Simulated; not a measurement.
# AcClO: computed DOS

```cif
data_structure
_symmetry_space_group_name_H-M 'P4/nmm:1'
_symmetry_Int_Tables_number 129
_cell_length_a 4.2500
_cell_length_b 4.2500
_cell_length_c 7.0800
_cell_angle_alpha 90.000
_cell_angle_beta 90.000
_cell_angle_gamma 90.000
_cell_volume 127.88
loop_
_atom_site_label
_atom_site_type_symbol
_atom_site_symmetry_multiplicity
_atom_site_Wyckoff_symbol
_atom_site_fract_x
_atom_site_fract_y
_atom_site_fract_z
_atom_site_occupancy
Ac1 Ac 2 c 0.00000 0.50000 0.18000 1
Cl1 Cl 2 c 0.00000 0.50000 0.64000 1
O1 O 2 a 0.00000 0.00000 0.00000 1
```

The runs use the primitive cell with vectors (4.250, 0.000, 0.000), (0.000, 4.250, 0.000), (0.000, 0.000, 7.080) Å, to which the k mesh refers.

The cell is COD entry 2310014, as deposited and not checked against the literature; nothing was relaxed. It is an old determination, and later ones may differ.

Spin–orbit coupling is left out, though it moves levels of the heavy atoms by tenths of an eV or more.

Computed with an electronic-structure code, DFT, PBE, all-electron LAPW, scalar-relativistic.

The runs use a Γ-centred 6×6×4 k mesh, Fermi–Dirac smearing of 0.01 eV, basis error target 1 meV/atom, no spin polarisation.

Task: Which of the resolved shells contributes most in the top eV of the valence band?

Result: O 2p, with 68 % of all states there; Cl 3p follows with 17 %.

Task: Tabulate the density of states.

Result: States per eV and cell, averaged over 0.4 eV, from -3.5 to 5.9 eV, with energies (bin centres) from the valence-band top; empty bins are left out. The partial columns, the largest 4 alone, are projections on Löwdin-orthogonalised atomic shells (those that the program's projection atoms carry: the occupied ones and, for some elements, an empty d or f shell; other empty shells have no column), summed over atoms of an element. Weights on diffuse s and p shells depend on that basis and aren't pure angular character.
```csv
E (eV),total,Cl 3p,O 2p,Ac 6d,Ac 5f
-3.4,0.71,0.45,0.08,0.13,0.01
-3.0,7.28,4.98,0.68,0.91,0.20
-2.6,5.13,3.78,0.43,0.55,0.13
-2.2,8.26,5.78,1.00,0.95,0.18
-1.8,8.62,6.36,1.04,0.76,0.20
-1.4,3.95,0.76,2.27,0.60,0.12
-1.0,10.00,1.74,6.28,1.04,0.44
-0.6,9.20,1.99,5.84,0.58,0.40
-0.2,6.86,0.63,5.30,0.24,0.38
4.2,0.01,0.00,0.00,0.00,0.00
4.6,0.17,0.00,0.00,0.10,0.05
5.0,0.50,0.01,0.01,0.27,0.14
5.4,1.57,0.03,0.04,0.77,0.35
5.8,6.52,0.09,0.26,3.96,0.83
```

Timing: the run behind this (6 atoms in its input) took 2.1 min of wall time on 2 threads (processor not recorded). The program was a development build.
